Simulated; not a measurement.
**CsKICl: what symmetry allows forces and stress to be**

```
K Cs I Cl
1.0
     5.15243    0.00000    0.01003
     0.00000    5.09133    0.00000
     0.01509    0.00000    7.61868
K Cs I Cl
1 1 1 1
Direct
  0.00000 0.94548 0.00000
  0.50000 0.58115 0.50000
  0.50000 0.49450 0.00000
  0.00000 0.97887 0.50000
```

The calculation used an electronic-structure code, DFT PBE, scalar-relativistic, plane waves, PAW.

Settings: cutoff 420 eV, Γ-centred mesh 6×6×4 on the computed 4-atom cell, Gaussian smearing of 0.02 eV; no spin polarisation.

This distorted cell has space group P2, with 2 operations.

Question: Without a calculation: in which directions can each atom feel a force?

Answer: A force must be left unchanged by every operation that keeps its atom in place, so it lies in the space that those operations leave fixed. Atoms that the group maps onto each other feel forces of one size.
```tsv
atom	site symmetry	operations at the site	equivalent to atom	allowed force (Cartesian)
K1	2	2	1	along (0.00, 1.00, 0.00)
Cs2	2	2	2	along (0.00, 1.00, 0.00)
I3	2	2	3	along (0.00, 1.00, 0.00)
Cl4	2	2	4	along (0.00, 1.00, 0.00)
```

That leaves 4 independent force components of 12, tied by 1 condition that the forces sum to zero, so 3 remain. A relaxation in this cell that keeps the symmetry moves the atoms in these directions alone.

Question: And the stress tensor?

Answer: It must be invariant under the point group, which leaves 4 independent components: yz, xy vanish.

Question: Do the computed values obey this?

Answer: Yes. Forces (eV/Å):
```
K1   0.000  0.239  0.000
Cs2  0.000 -0.329  0.000
I3   0.000 -0.183  0.000
Cl4  0.000  0.273  0.000
```

Stress (GPa, compression positive, xx yy zz yz xz xy): 0.12 -0.13 -0.41 0.00 -0.01 0.00. The program imposes the same operations on density, forces and stress, so this confirms the analysis and is no independent test of the calculation.

Time and hardware: the PBE single point behind this (4 atoms in its input) took 38 s (wall time) on one thread (processor not recorded). The command was `dft run input.yaml --threads 1 --pin off --max-ram 1331MiB --backend cpu --events-out ev --progress --plain --runs-dir out`. The program was a development build.
